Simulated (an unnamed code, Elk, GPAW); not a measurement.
Fitting the PBEsol energy curve of Ir

```
Ir
1.0
     0.00000    1.91560    1.91560
     1.91560    0.00000    1.91560
     1.91560    1.91560    0.00000
Ir
1
Direct
  0.00000 0.00000 0.00000
```

The cell was scaled at fixed shape and fractions and run with the unnamed code, all-electron LAPW, scalar-relativistic; PBEsol, k mesh 12 × 12 × 12 on the cell of 1 atom, fermi-dirac occupations of 0.05 eV, no spin polarisation, no spin-orbit coupling. Energies are those that the program minimises, any entropy of the smearing included. For a metal such a mesh isn't converged to the digits shown.

```tsv
V (Å³/atom)	energy over the lowest row (meV/atom)
13.2152	64.85
13.4963	26.71
13.7775	5.74
14.0587	0.00
14.3399	7.75
14.6210	?
14.9022	57.73
```

Problem. Fit the third-order Birch-Murnaghan form, give V0, B0 and B′, and predict the energy left open.

Solution. With y = (V0/V)^(2/3), E = E0 + (9 V0 B0/16) [(y - 1)³ B′ + (y - 1)² (6 - 4y)]. Least squares through the rows shown give V0 = 14.0322 Å³/atom, E0 = -0.06 meV, B0 = 387.5 GPa (1 eV/Å³ = 160.218 GPa) and B′ = 5.04, with a largest miss of 0.00 meV. At V = 14.6210 the form with these constants gives 27.44 meV; the run gave 27.45 meV an atom. Other set-ups at this level, from all their volumes (Å³/atom, GPa): Elk, all-electron APW+lo, large basis: V0 14.037, B0 387.1; GPAW, PAW data sets generated for this functional: V0 13.993, B0 387.2. Measured volume: 14.15 Å³/atom at 299.15 K (a printed reference work), so the fit lies -0.8 % from it. The runs are for a static lattice.

Wall times: PBEsol equation of state in the unnamed code, 72 s on one thread of Arm Neoverse V2. The times give a sense of scale. The hosts were shared with other jobs. The unnamed code was a development build.
